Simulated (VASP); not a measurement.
Here is a VASP 6.6.1 calculation.

Contents of INCAR:

```
  ALGO = Fast
  EDIFF = 1E-7
  ENCUT = 520
  GGA = PS
  ISIF = 2
  ISMEAR = -1
  LASPH = True
  LCHARG = False
  LREAL = Auto
  LWAVE = False
  NBANDS = 86
  NELM = 100
  PREC = Accurate
  SIGMA = 0.1551
```

File KPOINTS:

```
Automatic mesh
0
Gamma
  2 2 2
  0.5 0.5 0.5
```

File POSCAR:

```
InGaP2
1.0
    4.1342684950      7.1607630855      0.0000000000
    8.2685369901      0.0000000000      0.0000000000
    4.1342684950      2.3869210285     -6.7644609593
In Ga P
4 4 8
Direct
    0.4938471291      0.4982025733      0.5108504611
    0.4972292011      0.0033877456      0.5064229095
    0.0006389852      0.5008279855      0.4865432767
    0.0040008815     -0.0006795820      0.5107666407
   -0.0091364649      0.0050477973      0.9981000764
    0.0118660154      0.4844523445      1.0104357230
    0.5138160113     -0.0088384556      1.0110968252
    0.5003817505      0.4964992389      0.9917193758
    0.1250647682      0.1381014959      0.6254734894
    0.1056780773      0.6268503483      0.6208065987
    0.6184103651      0.1310578982      0.6398518708
    0.6248112496      0.6086790824      0.6398174261
    0.6347429030      0.6519660597      0.0717289970
    0.6271275007      0.1346107555      0.0991153625
    0.1242326643      0.6287289099      0.1124797681
    0.1214747396      0.1287376327      0.0998140139
```

Potentials or basis: VASP PAW PBE potentials, release 64 (In_d, Ga_d, P).

Run with:

```bash
$ cat potpaw_PBE.64/In_d/POTCAR potpaw_PBE.64/Ga_d/POTCAR potpaw_PBE.64/P/POTCAR > POTCAR
$ mpirun -np 1 vasp_std > vasp.out
```

What does it give for the largest force?

1.866 eV/Å.

What does it give for the band gap on the k mesh?

0.82 eV, indirect (least direct gap 0.85 eV).

Stress tensor (GPa, compression positive):
```
-3.80 -0.04 -0.06
-0.04 -5.17 -0.37
-0.06 -0.37 -5.73
```

Caveat: the PAW data sets were made with another functional, which shifts forces and pressure a little; spin-orbit coupling is left out, which moves the levels of the heavy elements. A k mesh can miss the band edges.

Cost: the PBEsol single point behind this (16 atoms in its input) took 12 min (wall time) on one MPI rank of Intel Xeon 6975P-C (Granite Rapids). The host was shared with other jobs.
